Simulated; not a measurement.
# TiSeS: further runs on a relaxed guess

The task, for TiSeS: compute bands, density of states and charges.

Method: DFT PBE, scalar-relativistic, plane waves, PAW.

## (1) The starting structure

Symmetry: P3m1, No. 156, trigonal system. Conventional cell: a = 3.478 Å, b = 3.478 Å, c = 6.716 Å, α = 90.00°, β = 90.00°, γ = 120.00°. Ti (site symmetry 3m) is surrounded by 3 S at 2.41 Å and 3 Se at 2.58 Å. Se (site symmetry 3m) has 3 Ti at 2.58 Å as nearest neighbours. S (site symmetry 3m) is surrounded by 3 Ti at 2.41 Å.

As a file:

```
Ti Se S
1.0
     3.47797    0.00000    0.00000
    -1.73898    3.01201    0.00000
     0.00000    0.00000    6.71638
Ti Se S
1 1 1
Cartesian
  0.0000 2.0080 6.6210
  1.7390 1.0040 1.5283
  0.0000 0.0000 5.2835
```

It is the end of an earlier relaxation with the same method, from a generated guess; it needn't be the stable form of this composition. At a tolerance of 0.05 Å it has space group P3m1 (No. 156); it has 23.45 Å³/atom, an uncorrected energy of -1.22 eV/atom over the elements.

## (2) Bands, states and charges

Input file input.yaml:

```yaml
crystal:
  lattice:
    - [3.4779654403, 0.0, 0.0]
    - [-1.7389827201, 3.0120064248, 0.0]
    - [0.0, 0.0, 6.7163815916]
  atoms:
    - { symbol: Ti, position: [0.3333333333, 0.6666666667, 0.9857983045] }
    - { symbol: Se, position: [0.6666666667, 0.3333333333, 0.2275506725] }
    - { symbol: S, position: [0.0, 0.0, 0.786652033] }
basis:
  ecutwfc: 420
kpoints:
  mp_grid: { grid: [18, 18, 8] }
  band_path:
    path:
      - [[0.0, 0.0, 0.0], [0.5, 0.0, 0.0], [0.33333333, 0.33333333, 0.0], [0.0, 0.0, 0.0], [0.0, 0.0, 0.5], [0.5, 0.0, 0.5], [0.33333333, 0.33333333, 0.5], [0.0, 0.0, 0.5]]
      - [[0.5, 0.0, 0.5], [0.5, 0.0, 0.0]]
      - [[0.33333333, 0.33333333, 0.5], [0.33333333, 0.33333333, 0.0]]
    npoints: 14
hamiltonian:
  xc: pbe
scf:
  occupations: { method: gaussian, width: 0.1 }
  n_extra_bands: 7
output:
  forces: true
  stress: true
  eigenvalues: true
  populations: true
  dos: { projected: true, de: 0.02, nscf_kmesh: { grid: [22, 22, 10] } }
  bader: true
  write_density: true
  write_potential: true
  elf: true
  volumetric_format: npy
```

Launch:

```sh
> dft run input.yaml --threads 1 --pin off --max-ram 2560MiB --backend cpu --events-out ev --progress --plain --runs-dir out
```

What it wrote (excerpt; [...] marks lines left out):

```text
Warning: RAYON_NUM_THREADS=1 ignored (pool sized by the plan → 1); use --threads N
scf.n_extra_bands = 7 over 17 filled bands (N_el = 34.0): the run solves 24 bands
[...]
Pseudopotentials: kind: paw
Pseudopotential: Ti, paw, valence charge 12, recommended cutoff 420 eV (normal), Ti.paw
Pseudopotential: Se, paw, valence charge 16, recommended cutoff 420 eV (normal), Se.paw
Pseudopotential: S, paw, valence charge 6, recommended cutoff 420 eV (normal), S.paw
Functional definition: PBE
[...]
Crystal: 3 atoms, lattice volume = 70.358 Å³
Basis set: ecut = 420 eV, 1361 PW (Γ), exchange–correlation on 48×48×90 points (8 copies of the dense FFT grid, shifted against one another)
Bands: 24, of which v1, the nominal top of the filled ones, is band 17 counted from 1 (16 counted from 0)
Symmetry: 6 space group operations
Space group: P3m1 (ITA 156), of the structure as read, at distance tolerance 4.1e-5 Å
k-points: 266 of 2592 (time reversal used)
[...]
SCF iter   1: F=—  HF=-8874.477952 eV  |F-HF|=—  |Δ(HF+E_count)|=         —  Δρ=3.15e-3  dr2=2.17e-2  ethr=1.77e-3  ⟨swp⟩=5.3  Hψ=29946  notcnv=0
[...]
SCF iter   6: F=-8874.475224 eV  HF=-8874.475224 eV  |F-HF|=1.77e-8  |Δ(HF+E_count)|=   2.97e-7  Δρ=9.36e-6  dr2=7.76e-8  ethr=2.94e-10  ⟨swp⟩=14.0  Hψ=50690  notcnv=0
[...]
NSCF: frozen V_eff on 129 k-points
NSCF: frozen V_eff on 472 k-points
SCF converged after 6 iterations
Free energy (F): -8874.475224 eV
[...]
E sigma→0 (E₀):  -8874.473465 eV
Entropy (-TS):   -0.003519 eV (-1.173 meV/atom)
Fermi energy:    6.997559 eV
[...]
--- Forces (eV/Å), atoms counted from 1 ---
  atom   1  Ti    -0.00000000     0.00000000     0.00078184
  atom   2  Se    -0.00000000    -0.00000000     0.00033193
  atom   3  S     -0.00000000     0.00000000    -0.00102850
[...]
--- Stress (GPa, compression-positive) ---
       -0.000005       0.000000       0.000000
       -0.000000      -0.000005       0.000000
        0.000000       0.000000       0.005900
  P = ⅓ Tr σ = 0.0020 GPa (0.020 kbar)
--- Band table (eV; the first three rows and the last of 266) ---
  k-point 0: bands = ["-50.7022", "-40.1902", "-40.1902", "-40.1591", "-40.1591", "-40.1452", "-26.9250", "-26.9056", "-26.9056", "-6.7235", "-5.5726", "2.1010", "4.2586", "4.2586", "6.0234", "7.3186", "7.3186", "7.3941", "7.3941", "7.8596", "10.4589", "10.4589", "12.4227", "13.0709"]
[...]
--- Löwdin populations: 3 sites ---
  site symbol       q [e]
     0     Ti     11.2418
     1     Se     16.2677
     2      S      6.3383
  spilling = 0.004479 (of n_electrons = 34.000000)
--- Bader charges: 3 sites ---
  site symbol  charge [e]  shift [e]
     0     Ti      1.6699     0.0002
     1     Se     -0.7475     0.0003
     2      S     -0.9224     0.0005
  estimated error of the sums over rays = 6.8e-4 e
```

Run time: 2.2 min. Hardware: 1 thread of Intel Xeon at 2.70GHz, shared host; peak memory 0.79 GiB.

Site by site:

| atom | Löwdin electrons | Bader charge (e) | Bader volume (Å³) |
| --- | --- | --- | --- |
| Ti1 | 11.24 | +1.67 | 9.5 |
| Se2 | 16.27 | -0.75 | 31.6 |
| S3 | 6.34 | -0.92 | 29.0 |

The Löwdin counts miss 0.15 of the 34 electrons, which the atomic orbitals do not span, so they are no charges.

bands.tsv at the labelled points (eV, zero at the Fermi level; the bands nearest the Fermi level):

```
point  band 14  band 15  band 16  band 17  band 18  band 19  band 20  band 21
    Γ    -2.74    -0.97     0.32     0.32     0.40     0.40     0.86     3.46
    M    -2.88    -2.75    -2.20    -1.20     0.07     1.34     1.70     3.45
    K    -3.94    -2.67    -2.57    -2.38     1.05     1.39     1.57     2.70
    Γ    -2.74    -0.97     0.32     0.32     0.40     0.40     0.86     3.46
    A    -2.73    -2.06     0.29     0.29     0.39     0.39     1.16     3.52
    L    -2.85    -2.77    -1.79    -1.15    -0.04     1.34     1.69     3.33
    H    -4.03    -2.84    -2.38    -2.30     1.04     1.30     1.41     2.94
    A    -2.73    -2.06     0.29     0.29     0.39     0.39     1.16     3.52
    L    -2.85    -2.77    -1.79    -1.15    -0.04     1.34     1.69     3.33
    M    -2.88    -2.75    -2.20    -1.20     0.07     1.34     1.70     3.45
    H    -4.03    -2.84    -2.38    -2.30     1.04     1.30     1.41     2.94
    K    -3.94    -2.67    -2.57    -2.38     1.05     1.39     1.57     2.70
```

States per cell in windows of 1 eV, from dos.tsv and pdos.tsv (zero at the Fermi level):

```
from  to  total  Ti 3d  Se 4p  S 3p
  -5  -4   2.61   0.41   0.80  1.15
  -4  -3   2.21   0.46   0.63  0.97
  -3  -2   3.69   1.02   1.10  1.44
  -2  -1   2.63   0.40   1.44  0.68
  -1   0   0.64   0.19   0.30  0.13
   0   1   2.08   1.63   0.17  0.20
   1   2   3.93   3.15   0.44  0.27
   2   3   1.52   0.91   0.20  0.29
   3   4   2.47   1.36   0.50  0.44
   4   5   0.00   0.00   0.00  0.00
```

The solved bands begin to run out at 6.0 eV, so nothing above is shown.

Below -5 eV lie 22 or so more states.

Density in a lattice plane of the grid's cell (edges 3.48 and 6.72 Å, at 0.000 of the third edge), which holds S.

Values in e/Å³, 12 rows by 6 columns:
```
0.75 0.54 0.25 0.19 0.25 0.54
0.62 1.12 0.34 0.13 0.34 1.12
0.53 1.08 0.28 0.09 0.28 1.08
0.84 0.49 0.11 0.04 0.11 0.49
0.13 0.08 0.03 0.01 0.03 0.08
0.02 0.02 0.01 0.01 0.01 0.02
0.01 0.02 0.04 0.06 0.04 0.02
0.03 0.05 0.16 0.24 0.16 0.05
0.05 0.10 0.31 0.52 0.31 0.10
0.06 0.12 0.33 0.53 0.33 0.12
0.07 0.10 0.23 0.37 0.23 0.10
0.18 0.16 0.19 0.31 0.19 0.16
```
Columns run along the first of these edges and rows up along the second, over one cell in 6 and 12 even steps from the bottom left corner. Atoms in the plane (fractional): S at (0.00, 0.79).

ELF in the same plane.

Ten even steps from ' ' (0.01) to '@' (0.92):
```
####**--..      ..--**##
%%%%%%##--..  ..--##%%%%
--**%%%%**::..::**%%%%**
  ::%%@@%%--..--%%@@%%::
::==%%@@##--..--##@@%%==
@@@@@@@@##::  ::##@@@@@@
@@@@@@%%++..  ..++%%@@@@
@@%%##++::      ::++##%%
++==::..          ..::==
                        
        ..::::::..      
      ..--++**++--..    
      --**######**--    
    ..==##%%%%%%##==..  
    ::++##%%%%%%##++::  
    ::++##%%%%%%##++::  
    ::++####%%####++::  
    ..--==++++++==--..  
............::..........
====::..    ..    ..::==
```
Columns run along the first of these edges and rows up along the second, over one cell in 12 and 20 even steps from the bottom left corner. Atoms in the plane (fractional): S at (0.00, 0.79).

Both are smooth fields of the valence electrons: close to the nuclei they are not physical.

Outside the cores ELF peaks at 0.92 beside S, off the lines to its neighbours, 0.9 Å from S; 0.88 beside Se, off the lines to its neighbours, 0.8 Å from Se; 0.80 on the Se–Ti line, 0.9 Å from Se.

## (3) A further run, with the input changed

Input file input.yaml:

```yaml
crystal:
  lattice:
    - [3.4779654403, 0.0, 0.0]
    - [-1.7389827201, 3.0120064248, 0.0]
    - [0.0, 0.0, 6.7163815916]
  atoms:
    - { symbol: Ti, position: [0.3333333333, 0.6666666667, 0.9857983045] }
    - { symbol: Se, position: [0.6666666667, 0.3333333333, 0.2275506725] }
    - { symbol: S, position: [0.0, 0.0, 0.786652033] }
basis:
  ecutwfc: "50 eV"
kpoints:
  mp_grid: { grid: [18, 18, 8] }
hamiltonian:
  xc: pbe
scf:
  occupations: { method: gaussian, width: 0.1 }
  max_iter: 80
output:
  forces: true
  eigenvalues: true
  stress: true
```

Launch:

```sh
> dft run input.yaml --threads 1 --pin off --max-ram 2560MiB --backend cpu --events-out ev --progress --plain --runs-dir out
```

What it wrote (excerpt; [...] marks lines left out):

```text
Warning: basis.ecutwfc = 50 eV is below the records' recommended 420 eV, and the density's cutoff is lower with it unless basis.ecutrho_ratio is high enough to keep the records' density cutoff: compare with a run at a higher cutoff
Warning: RAYON_NUM_THREADS=1 ignored (pool sized by the plan → 1); use --threads N
[...]
[... 5 set-up lines as earlier in the session ...]
[...]
Crystal: 3 atoms, lattice volume = 70.358 Å³
Basis set: ecut = 50 eV, 55 PW (Γ), exchange–correlation on 18×18×32 points (8 copies of the dense FFT grid, shifted against one another)
Bands: 21, of which v1, the nominal top of the filled ones, is band 17 counted from 1 (16 counted from 0)
[... 2 set-up lines as earlier in the session ...]
k-points: 266 of 2592 (time reversal used)
[...]
SCF iter   1: F=—  HF=-8144.340880 eV  |F-HF|=—  |Δ(HF+E_count)|=         —  Δρ=1.37e0  dr2=1.01e3  ethr=1.77e-3  ⟨swp⟩=1.0  Hψ=14904  notcnv=0
[...]
SCF iter  13: F=-7170.855944 eV  HF=-7170.855944 eV  |F-HF|=1.25e-8  |Δ(HF+E_count)|=   1.77e-7  Δρ=2.99e-6  dr2=1.65e-8  ethr=2.94e-10  ⟨swp⟩=5.4  Hψ=27386  notcnv=0
[...]
SCF converged after 13 iterations
Free energy (F): -7170.855944 eV
[...]
E sigma→0 (E₀):  -7170.853195 eV
Entropy (-TS):   -0.005497 eV (-1.832 meV/atom)
Fermi energy:    11.561858 eV
[...]
--- Forces (eV/Å), atoms counted from 1 ---
  atom   1  Ti     0.00000000     0.00000000     9.99639092
  atom   2  Se    -0.00000000    -0.00000000   -15.48769841
  atom   3  S      0.00000000     0.00000000     5.47167980
[...]
--- Stress (GPa, compression-positive) ---
     -379.194049       0.000000      -0.000000
       -0.000000    -379.194049      -0.000000
       -0.000000      -0.000000    -199.011904
  P = ⅓ Tr σ = -319.1333 GPa (-3191.333 kbar)
--- Band table (eV; the first three rows and the last of 266) ---
[... band rows left out ...]
[...]
```

It took 6.3 s on 1 thread of Intel Xeon at 2.70GHz, shared host; peak memory 0.36 GiB.

## (4) Can this result be trusted?

The program finished normally, with warnings (cutoff below recommended, net force over tolerance). It gives a pressure of -319 GPa and a largest force of 15.5 eV/Å, far from the sound run.

Look at the input: basis.ecutwfc is 50 eV. The cutoff lies far under what these potentials need. The potentials' recommended cutoff is 420 eV.

To undo it: set basis.ecutwfc to 420.

| run | ending | energy change | pressure (GPa) | gap (eV) | force (eV/Å) | cycles | time |
| --- | --- | --- | --- | --- | --- | --- | --- |
| step 2 | converged | 0 | 0.0 | 0.00 | 0.00 | 6 | 2.2 min |
| altered | converged | +567.87 eV/atom | -319.1 | 0.00 | 15.49 | 13 | 6.3 s |

Changing the cutoff moves the energy by +567.87 eV/atom, and the pressure goes from 0.0 to -319.1 GPa and the largest force goes from 0.00 to 15.49 eV/Å. The lower cutoff gives the higher energy: the smaller basis describes the state less well. The log warns that the cutoff is under what these potentials recommend, so the shift is basis error.

## (5) Outcome

| quantity | value |
| --- | --- |
| gap | none (metal) |
| states at the Fermi level | 0.51 per eV per cell |
| Bader charges | Ti +1.67, Se -0.75, S -0.92 e |

There is no gap at this level. Of the projected weight within 0.25 eV of the Fermi level, the largest part is Ti 3d (71 %). Charge transfer between the atoms is strong (Bader charges up to 1.7 e).
